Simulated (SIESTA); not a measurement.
The system is ZnCdTe.

```xyz
6
Lattice="3.6104 -3.6571 0.0000 3.6104 3.6571 0.0000 -3.1147 0.0000 6.1157" Properties=species:S:1:pos:R:3 pbc="T T T"
Te    3.6108   -0.8847    4.7604
Te    5.1682    0.8847    1.7026
Cd    0.7985   -0.5709    3.5427
Cd    2.3559    0.5709    0.4848
Zn    1.0556    1.9558    2.3994
Zn   -0.5018   -1.9558    5.4573
```

The cell comes from a database or a generator and needn't be the stable form of this composition.

Base run:

| Property | Result |
| --- | --- |
| Program | SIESTA 5.4.2 |
| Functional | PBEsol |
| Potentials or basis | PseudoDojo 0.4 standard (PBEsol files) |
| Basis | TZDP (energy shift 0.003 Ry; two zetas on semicore shells) |
| Grid cutoff | 800 Ry |
| Energy shift | 0.003 Ry |
| k mesh | 6 × 6 × 5 |
| Occupations | fermi-dirac, width 0.05 eV |
| Spin | no spin polarisation |

Its results: band gap on the k mesh none (metal or under the smearing width); pressure -3.8 GPa; largest force 0.129 eV/Å.

Q: The run is repeated on the same cell with these changes: basis from TZDP (energy shift 0.003 Ry; two zetas on semicore shells) to SZP (energy shift 0.003 Ry). What comes out?

A: Band gap on the k mesh none (metal or under the smearing width); pressure -5.3 GPa; largest force 0.185 eV/Å.

Caveats: short orbitals over semicore shells can move pressures by several GPa; the valence orbitals were made in a potential fitted to the semicore shell under them, which widens gaps by tenths of an eV or more; spin-orbit coupling is left out, which moves the levels of the heavy elements; the basis of atomic orbitals isn't converged, which shifts pressures, moduli and gaps.

Of two timed runs behind this (PBEsol band structure; inputs of 6 atoms), the shorter needed 53 s of wall time and the longer 2.7 min, on one thread of Arm Neoverse V2. Launch command: `siesta ZnCdTe.fdf > ZnCdTe.out 2>&1`. The hosts were shared, so the times are rough.
